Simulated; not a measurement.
# ¹¹⁵In NMR of the central transition in In2O3

Cell: a computed structure from the Materials Project (it need not be an observed phase), its atoms then relaxed with PBE in this cell.

Space group R-3c:H (No. 167); a = 5.5162, c = 14.5911 Å, γ = 120.00°.

| site | Wyckoff | site symmetry | x | y | z |
| --- | --- | --- | --- | --- | --- |
| In | 12c | 3. | 0.0000 | 0.0000 | 0.1423 |
| O | 18e | .2 | 0.6296 | 0.9630 | 0.9167 |

One atom of each set is listed; the run and its k-mesh use a cell of 10 atoms with edges of 5.81, 5.81, 5.81 Å.

The numbers come from a DFT calculation (PBE, plane waves and PAW, scalar-relativistic, 420 eV cutoff, Γ-centred 6×6×6 k-points, Fermi–Dirac smearing 0.01 eV).

¹¹⁵In has I = 9/2 and Q = 772.0 mb (Pyykkö 2018); at 21.1 T its Larmor frequency is ν₀ = 198.0 MHz (from the bare nuclear moment; shielding lowers the observed one by a per cent or two). Only the quadrupole interaction is simulated: positions count from each site's isotropic chemical shift, and shift anisotropy, dipolar and J coupling are left out.

Simulated pattern of one In site (static powder, Gaussian broadening 20 kHz):

| offset (kHz) | height |
| --- | --- |
| -191.9 | 8 |
| -182.0 | 48 |
| -172.1 | 100 |
| -162.2 | 97 |
| -152.3 | 73 |
| -142.4 | 58 |
| -132.4 | 51 |
| -122.5 | 47 |
| -112.6 | 43 |
| -102.7 | 41 |
| -92.8 | 39 |
| -82.9 | 38 |
| -73.0 | 37 |
| -63.1 | 36 |
| -53.2 | 35 |
| -43.2 | 35 |
| -33.3 | 34 |
| -23.4 | 34 |
| -13.5 | 34 |
| -3.6 | 32 |
| 6.3 | 29 |
| 16.2 | 28 |
| 26.1 | 29 |
| 36.1 | 31 |
| 46.0 | 33 |
| 55.9 | 36 |
| 65.8 | 41 |
| 75.7 | 51 |
| 85.6 | 69 |
| 95.5 | 71 |
| 105.4 | 34 |
| 115.4 | 6 |

Question: Which |C_Q| and η does the pattern imply?

Answer: The pattern spans 273 kHz before broadening and its centre of gravity is at -52.5 kHz, which fixes P_Q; the places of the horns and steps fix η. That gives P_Q = 86.5 MHz, |C_Q| = 86.5 MHz and η = 0.00. The sign of C_Q can't be read from the pattern.

An axis of threefold or higher order runs through In, so V_zz lies along it and η is zero.

At this cell the PBE pressure is 5 GPa, so with PBE the cell would grow if it were relaxed. The entry's cell may itself be off. Without spin–orbit coupling (the program notes it for In) the gradients can shift by some per cent, and by up to a factor of two, as the program warns.

The run behind this (10 atoms in its input) took 36 s of wall time on one thread of Arm Neoverse V2, with a peak memory of 0.51 GiB. Command: `dft run input.yaml --threads 1 --pin off --max-ram 3072MiB --backend cpu --events-out ev --progress --plain --runs-dir out`. The host was shared, so the time is rough. The program was a development build.
